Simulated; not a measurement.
# BaO (Fm-3m): reference runs

How does BaO come out in PBE? The cell is run as given and disturbed.

Everything below comes from runs of the program. Logs are shortened: lines on timing, memory, paths and dates and some standing lists are left out, and cuts for length are marked.

## 1. The structure

The structure is cubic, space group Fm-3m (No. 225). The conventional cell has a = 5.500 Å, b = 5.500 Å, c = 5.500 Å, α = 90.00°, β = 90.00°, γ = 90.00°. Around Ba (site symmetry m-3m) lie 6 O at 2.75 Å. O (site symmetry m-3m) has 6 Ba at 2.75 Å as nearest neighbours.

## 2. Single point, PBE

File input.yaml:

```yaml
crystal:
  lattice:
    - [0.0, 2.75, 2.75]
    - [2.75, 0.0, 2.75]
    - [2.75, 2.75, 0.0]
  atoms:
    - { symbol: Ba, position: [0.0, 0.0, 0.0] }
    - { symbol: O, position: [0.5, 0.5, 0.5] }
kpoints:
  mp_grid: { grid: [8, 8, 8] }
scf:
  occupations: { method: fermi_dirac, width: 0.05 }
hamiltonian:
  xc: pbe
  pseudopotentials: { kind: all_electron, lapw: { basis_error: 0.001 } }
output:
  forces: true
  stress: true
  eigenvalues: true
  populations: true
```

Potentials or basis: all-electron LAPW, scalar-relativistic.

On the command line:

```console
$ dft run input.yaml --threads 1 --pin off --max-ram 3072MiB --backend cpu --events-out ev --progress --plain --runs-dir out
```

Log:

```text
Warning: RAYON_NUM_THREADS=1 ignored (pool sized by the plan → 1); use --threads N
Ba: projections on atomic orbitals take those of the free atom 1s2 2s2 2p6 3s2 3p6 3d10 4s2 4p6 4d10 5s2 5p6 6s2, of charge +0.00 (hamiltonian.pseudopotentials.projection_atoms)
O: projections on atomic orbitals take those of the free atom 1s2 2s2 2p4, of charge +0.00 (hamiltonian.pseudopotentials.projection_atoms)
LAPW: plane waves up to 7.212 Å⁻¹, error target 1.0e-3 eV per atom; small_component_spin mean_spin; O in spheres of 1.300 Å, 6 of its electrons in bands, Dirac shells []; Ba in spheres of 1.450 Å, 28 of its electrons in bands, Dirac shells [] (how accurate: hamiltonian.pseudopotentials.lapw.basis_error, Limitations)
Engine: dft, aarch64-unknown-linux-gnu
Pseudopotentials: kind: all_electron
Pseudopotential: Ba, LAPW, valence charge 28, lapw/all_electron/scalar/gaussian/Ba, Koelling and Harmon's equation, gaussian nucleus
Pseudopotential: O, LAPW, valence charge 6, lapw/all_electron/scalar/gaussian/O, Koelling and Harmon's equation, gaussian nucleus
Functional definition: PBE
  parameter kappa = 0.804
  parameter beta = 0.06672455060314922
  exchange = pbe_x(kappa = kappa, mu = beta*pi^2/3)
  correlation = pbe_c(beta = beta)
Crystal: 2 atoms, lattice volume = 41.594 Å³
Basis set: ecut = 198.17710054851236 eV, 259 PW (Γ), exchange–correlation at level 2
Bands: 21, of which v1, the nominal top of the filled ones, is band 17 counted from 1 (16 counted from 0)
Symmetry: 48 space group operations
Space group: Fm-3m (ITA 225), of the structure as read, at distance tolerance 3.5e-5 Å
k-points: 29 of 512
Non-local potential: Ba, projectors of the file, none
Non-local potential: O, projectors of the file, none
Initial density: superposition of atomic densities (chi_scale 0.1, normalization cell, long waves kept (reshape's long-wave potential 0.00 eV rms))
Initial wavefunctions: plane waves of lowest kinetic energy (no species holds an atomic orbital)
Functional: x = pbe(κ = 0.804, μ = 0.2195149727645171), c = pbe(β = 0.06672455060314922)
iter 1 solved again at ethr=8.74e-3 eV; its pass at ethr=1.00e-1 eV (dr2=2.97e0 eV) is discarded
SCF iter   1: F=—  HF=-223425.711795 eV  |F-HF|=—  |Δ(HF+E_count)|=         —  Δρ=6.38e-2  dr2=2.97e0  ethr=8.74e-3  ⟨swp⟩=2.0  Hψ=4130  notcnv=0
preconditioner: auto → none  [insulator: Δε(μ)=5.034 eV  Ē_g=16.730 eV  σ=0.050 eV  W_gap=1.00  n_scr=14 (ndim 8)  ℏωp=23.0 eV  f_vac=0.000  D(μ)=0.00/eV (n_scr^D=0)  ε∞_Penn≈2.9]
SCF iter   2: F=—  HF=-223425.450398 eV  |F-HF|=—  |Δ(HF+E_count)|=   2.61e-1  Δρ=5.02e-2  dr2=1.81e0  ethr=8.74e-3  ⟨swp⟩=3.0  Hψ=2142  notcnv=0
SCF iter   3: F=—  HF=-223423.247776 eV  |F-HF|=—  |Δ(HF+E_count)|=    2.20e0  Δρ=1.69e-2  dr2=2.08e-1  ethr=5.31e-3  ⟨swp⟩=3.1  Hψ=2141  notcnv=0
SCF iter   4: F=—  HF=-223423.300888 eV  |F-HF|=—  |Δ(HF+E_count)|=         —  Δρ=8.87e-3  dr2=5.57e-2  ethr=6.12e-4  ⟨swp⟩=3.0  Hψ=2188  notcnv=0
the basis was enlarged: its passes take 109.0 KiB over the memory plan, 1 of 1 planned eigensolver slots
SCF iter   5: F=—  HF=-223423.292107 eV  |F-HF|=—  |Δ(HF+E_count)|=   8.78e-3  Δρ=1.37e-2  dr2=1.44e-1  ethr=1.64e-4  ⟨swp⟩=3.0  Hψ=2178  notcnv=0
iter 6 solved again at ethr=5.86e-6 eV; its pass at ethr=1.64e-4 eV (dr2=1.99e-3 eV) is discarded
SCF iter   6: F=—  HF=-223423.220542 eV  |F-HF|=—  |Δ(HF+E_count)|=   7.16e-2  Δρ=1.61e-3  dr2=1.99e-3  ethr=5.86e-6  ⟨swp⟩=2.0  Hψ=3348  notcnv=0
SCF iter   7: F=—  HF=-223423.219528 eV  |F-HF|=—  |Δ(HF+E_count)|=   1.01e-3  Δρ=6.26e-5  dr2=2.10e-6  ethr=5.86e-6  ⟨swp⟩=3.0  Hψ=1996  notcnv=0
SCF iter   8: F=—  HF=-223423.219540 eV  |F-HF|=—  |Δ(HF+E_count)|=   1.20e-5  Δρ=2.69e-5  dr2=3.74e-7  ethr=6.17e-9  ⟨swp⟩=3.0  Hψ=2124  notcnv=0
SCF iter   9: F=-223423.219542 eV  HF=-223423.219542 eV  |F-HF|=9.02e-10  |Δ(HF+E_count)|=   1.29e-6  Δρ=1.75e-6  dr2=9.79e-10  ethr=1.10e-9  ⟨swp⟩=3.0  Hψ=2149  notcnv=0
SCF 1 converged in 9 iterations: F = -223423.219542 eV  dr2 = 9.79e-10
SCF converged after 9 iterations
Free energy (F): -223423.219542 eV
Harris-Foulkes:  -223423.219542 eV  (|F-HF|=9.02e-10)
Internal energy: -223423.219542 eV  (E = F + TS)
E sigma→0 (E₀):  -223423.219542 eV
Fermi energy:    12.688605 eV
--- Per-component energies (eV) ---
  E_band       = -2072.772451
  E_kinetic    = 237926.182451
  E_xc         = -5628.801050
  E_electrostatic = -455720.600942  (all electrons and nuclei)
  E_smearing   = -0.000000  (= −TS)
  E_closure    = 0.000000  (closes the sum)
  E_atoms      = -223411.303573  (free atoms, spherical and without spin; not in F)
  Σ components = -223423.219542   (vs F -223423.219542, Δ=0.00e0)
  Basis errors (estimates in eV, not in F): energy 3.7e-4 per atom: plane waves 3.3e-4 (1.8e-4 summed), levels above the bands 1.2e-54, relativity 7.7e-9, radial functions 3.9e-5, core shells 7.1e-9; eigenvalues (radial functions only) 2.0e-5; not estimated: angular momenta, meshes, grids; target (lapw.basis_error) 1.0e-3; muffin-tin radii O 1.300 Å, Ba 1.450 Å
--- Forces (eV/Å), atoms counted from 1 ---
  atom   1  Ba    -0.00000000     0.00000000    -0.00000000
  atom   2  O      0.00000000    -0.00000000     0.00000000
  max |Σ_I F_I| component: 1.68e-30 eV/Å
--- Stress (GPa, compression-positive) ---
        3.031474       0.000000      -0.000000
        0.000000       3.031474       0.000000
       -0.000000       0.000000       3.031474
  P = ⅓ Tr σ = 3.0315 GPa (30.315 kbar)
--- Band table (eV; the first three rows and the last of 29) ---
  k-point 0: bands = ["-223.6282", "-160.7506", "-160.7506", "-160.7506", "-69.5422", "-69.5422", "-69.5422", "-69.5313", "-69.5313", "-14.1347", "-3.3959", "1.3909", "1.3909", "1.3909", "11.1721", "11.1721", "11.1721", "15.3741", "16.4163", "16.4163", "16.4163"]
  k-point 1: bands = ["-223.6282", "-160.7506", "-160.7506", "-160.7506", "-69.5422", "-69.5422", "-69.5422", "-69.5313", "-69.5313", "-14.0951", "-3.5093", "1.3509", "1.3721", "1.3721", "10.8617", "10.9879", "10.9879", "15.9835", "16.2317", "16.6836", "16.6836"]
  k-point 2: bands = ["-223.6282", "-160.7506", "-160.7506", "-160.7506", "-69.5422", "-69.5422", "-69.5422", "-69.5313", "-69.5313", "-13.9968", "-3.7842", "1.2604", "1.3276", "1.3276", "10.2749", "10.5915", "10.5915", "16.0585", "17.4191", "17.4191", "17.5815"]
  k-point 28: bands = ["-223.6282", "-160.7506", "-160.7506", "-160.7506", "-69.5422", "-69.5422", "-69.5421", "-69.5313", "-69.5313", "-13.7705", "-3.8057", "0.2592", "0.2592", "1.3154", "10.2474", "11.4516", "11.4516", "16.2079", "16.2079", "18.6665", "21.0563"]
--- Löwdin populations: 2 sites ---
  site symbol       q [e]
     0     Ba     54.3035
     1      O      9.3396
  spilling = 0.005577 (of n_electrons = 64.000000)
```

It took 6.1 s on 1 thread of Arm Neoverse V1, shared host; peak memory 0.26 GiB.

What came out:

```
Free energy            : -223423.2195 eV
Pressure               : 3.0 GPa
Band gap on the k mesh : 1.97 eV, direct
Loewdin charges        : Ba +1.70; O -1.34 e
```

Caveat: the atomic charges don't sum to the cell's charge; spin-orbit coupling is left out, which moves the levels of the heavy elements. A k mesh can miss the band edges.

## 3. Single point, PBE (atoms moved at random, drawn with an rms of 0.05 Å)

Changes to input.yaml since step 2:

```diff
@@ -6,4 +6,4 @@
   atoms:
-    - { symbol: Ba, position: [0.0, 0.0, 0.0] }
-    - { symbol: O, position: [0.5, 0.5, 0.5] }
+    - { symbol: Ba, position: [-0.012264, 0.010416, 0.005995] }
+    - { symbol: O, position: [0.50332, 0.50623, 0.503188] }
 kpoints:
```

Potentials or basis: all-electron LAPW, scalar-relativistic.

On the command line:

```console
$ dft run input.yaml --threads 1 --pin off --max-ram 3072MiB --backend cpu --events-out ev --progress --plain --runs-dir out
```

Log:

```text
Warning: RAYON_NUM_THREADS=1 ignored (pool sized by the plan → 1); use --threads N
Ba: projections on atomic orbitals take those of the free atom 1s2 2s2 2p6 3s2 3p6 3d10 4s2 4p6 4d10 5s2 5p6 6s2, of charge +0.00 (hamiltonian.pseudopotentials.projection_atoms)
O: projections on atomic orbitals take those of the free atom 1s2 2s2 2p4, of charge +0.00 (hamiltonian.pseudopotentials.projection_atoms)
LAPW: plane waves up to 7.307 Å⁻¹, error target 1.0e-3 eV per atom; small_component_spin mean_spin; O in spheres of 1.278 Å, 6 of its electrons in bands, Dirac shells []; Ba in spheres of 1.437 Å, 28 of its electrons in bands, Dirac shells [] (how accurate: hamiltonian.pseudopotentials.lapw.basis_error, Limitations)
[... 4 set-up lines as earlier in the session ...]
[... 50 lines left out ...]
--- Stress (GPa, compression-positive) ---
        3.028913       0.002428       0.002167
        0.002428       3.084012      -0.003981
        0.002167      -0.003981       3.068029
  P = ⅓ Tr σ = 3.0603 GPa (30.603 kbar)
--- Band table (eV; the first three rows and the last of 260) ---
  k-point 0: bands = ["-223.6268", "-160.7493", "-160.7492", "-160.7491", "-69.5408", "-69.5407", "-69.5407", "-69.5299", "-69.5298", "-14.1339", "-3.3996", "1.3915", "1.3919", "1.3938", "11.1633", "11.1653", "11.1666", "15.3721", "16.4177", "16.4212", "16.4273"]
  k-point 1: bands = ["-223.6268", "-160.7493", "-160.7492", "-160.7491", "-69.5408", "-69.5407", "-69.5407", "-69.5299", "-69.5298", "-14.0942", "-3.5132", "1.3418", "1.3729", "1.3846", "10.8478", "10.9830", "10.9918", "15.9790", "16.2321", "16.6853", "16.6922"]
  k-point 2: bands = ["-223.6268", "-160.7493", "-160.7492", "-160.7491", "-69.5408", "-69.5407", "-69.5407", "-69.5299", "-69.5298", "-13.9958", "-3.7886", "1.2542", "1.3281", "1.3370", "10.2667", "10.5894", "10.5967", "16.0539", "17.4165", "17.4212", "17.5792"]
  k-point 259: bands = ["-223.6268", "-160.7493", "-160.7492", "-160.7491", "-69.5408", "-69.5407", "-69.5406", "-69.5299", "-69.5298", "-13.8499", "-4.1795", "1.1479", "1.2667", "1.2669", "9.6243", "10.1129", "10.1140", "16.6645", "18.9310", "18.9485", "19.1356"]
--- Löwdin populations: 2 sites ---
  site symbol       q [e]
     0     Ba     54.3031
     1      O      9.3395
  spilling = 0.005586 (of n_electrons = 64.000000)
```

populations.tsv:

```text
# site	symbol	l	j	q
# orbitals = lowdin
# n_electrons = 64.000000
# spilling = 0.005586
# projection_atom_Ba: 1s2 2s2 2p6 3s2 3p6 3d10 4s2 4p6 4d10 5s2 5p6 6s2
# projection_atom_O: 1s2 2s2 2p4
0	Ba	0_1S	-	1.999999
0	Ba	0_2S	-	1.999978
0	Ba	0_3S	-	1.999693
0	Ba	0_4S	-	1.996523
0	Ba	0_5S	-	1.942202
0	Ba	0_6S	-	0.412238
0	Ba	1_2P	-	6.000000
0	Ba	1_3P	-	5.999995
0	Ba	1_4P	-	5.999636
0	Ba	1_5P	-	5.952845
0	Ba	2_3D	-	10.000000
0	Ba	2_4D	-	9.999940
1	O	0_1S	-	1.999374
1	O	0_2S	-	1.903530
1	O	1_2P	-	5.436565
```

It took 75 s on 1 thread of Arm Neoverse V1, shared host; peak memory 0.54 GiB.

Results:

| Item | Value |
| --- | --- |
| Free energy | -223423.2188 eV |
| Pressure | 3.1 GPa |
| Largest force | 0.027 eV/Å |
| Band gap on the k mesh | 1.98 eV, direct |
| Loewdin charges | Ba +1.70; O -1.34 e |

Forces on the atoms (eV/Å):
```
Ba  -0.010  0.018  0.016
O    0.010 -0.018 -0.016
```

Levels at points of the mesh, in eV from the valence-band top:
```tsv
k point	band 13	band 14	band 15	band 16	band 17	band 18	band 19	band 20	band 21
(0.00, 0.00, 0.00)	-10.29	-10.29	-0.52	-0.52	-0.52	3.69	4.73	4.74	4.74
(0.00, 0.00, -0.50)	-10.42	-10.42	-2.06	-1.57	-1.57	4.98	7.24	7.26	7.45
(0.00, -0.50, 0.00)	-10.42	-10.42	-2.06	-1.57	-1.57	4.98	7.24	7.26	7.45
(0.00, -0.50, -0.50)	-10.92	-10.91	-0.27	-0.26	0.00	1.99	6.10	8.49	9.04
(-0.50, 0.00, 0.00)	-10.42	-10.42	-2.06	-1.58	-1.58	4.98	7.27	7.27	7.44
(-0.50, 0.00, -0.50)	-10.92	-10.91	-0.27	-0.26	0.00	1.98	6.10	8.48	9.04
(-0.50, -0.50, 0.00)	-10.92	-10.91	-0.27	-0.26	0.00	1.98	6.10	8.49	9.04
(-0.50, -0.50, -0.50)	-10.42	-10.42	-2.06	-1.57	-1.57	4.98	7.25	7.26	7.45
```

Caveat: the atomic charges don't sum to the cell's charge; spin-orbit coupling is left out, which moves the levels of the heavy elements. A k mesh can miss the band edges.
